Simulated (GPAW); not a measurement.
Crystal: SnTe.

```
Sn Te
1.0
     3.71763    0.06064    0.03612
     0.06064    3.98086   -0.02723
     0.03612   -0.02723    3.94573
Sn Te
1 1
Direct
  0.01719 0.01037 0.98024
  0.48281 0.48963 0.51976
```

The cell comes from a database or a generator and needn't be the stable form of this composition.

The cell isn't the ideal one: all atoms moved at random, sigma 0.1 Å a component, cell strained at random, sigma 0.03.

```yaml
Program: GPAW 26.7.0
Task: relaxation of the atoms
Functional: C09-vdW
Potentials_or_basis: GPAW PAW data sets (gpaw-data 1.2.1), other valence
Cutoff: 600 eV
Basis: pw
k_mesh: 6 × 6 × 6
Occupations: fermi-dirac, width 0.05 eV
Spin: no spin polarisation
```

At the start: volume 29.19 Å³/atom.

Question: Where does the relaxation end?

Answer: Over 29 steps the energy falls by 4.9 meV/atom; space group P1 (No. 1, to 0.05 Å).

Step by step:
| step | energy change (eV) | largest force (eV/Å) |
| --- | --- | --- |
| 1 | 0.0000 | 0.0790 |
| 2 | -0.0001 | 0.0800 |
| 3 | -0.0004 | 0.0793 |
| 4 | -0.0008 | 0.0792 |
| 5 | -0.0014 | 0.0788 |
| 6 | -0.0020 | 0.0775 |
| 7 | -0.0028 | 0.0751 |
| 8 | -0.0037 | 0.0710 |
| 9 | -0.0047 | 0.0641 |
| 10 | -0.0057 | 0.0535 |
| 11 | -0.0066 | 0.0398 |
| 12 | -0.0071 | 0.0314 |
| 13 | -0.0072 | 0.0453 |
| 14 | -0.0072 | 0.0449 |
| 15 | -0.0073 | 0.0435 |
| 16 | -0.0073 | 0.0419 |
| 17 | -0.0074 | 0.0397 |
| 18 | -0.0075 | 0.0374 |
| 19 | -0.0077 | 0.0349 |
| 20 | -0.0078 | 0.0324 |
| 21 | -0.0080 | 0.0299 |
| 22 | -0.0081 | 0.0278 |
| 23 | -0.0083 | 0.0262 |
| 24 | -0.0085 | 0.0255 |
| 25 | -0.0087 | 0.0255 |
| 26 | -0.0090 | 0.0254 |
| 27 | -0.0092 | 0.0243 |
| 28 | -0.0095 | 0.0214 |
| 29 | -0.0098 | 0.0165 |

Final structure:
```
Sn Te
1.0
     3.71763    0.06064    0.03612
     0.06064    3.98086   -0.02723
     0.03612   -0.02723    3.94573
Sn Te
1 1
Direct
  0.02544 0.03015 0.98486
  0.47454 0.46980 0.51513
```

Caveat: the real-space grid changes only in steps as the cell moves; the PAW data sets were made with another functional, which shifts forces and pressure a little.

Time and hardware: the C09-vdW relaxation behind this (2 atoms in its input) took 12 min of wall time on one thread of Intel Xeon 6975P-C (Granite Rapids). The host was shared with other jobs.
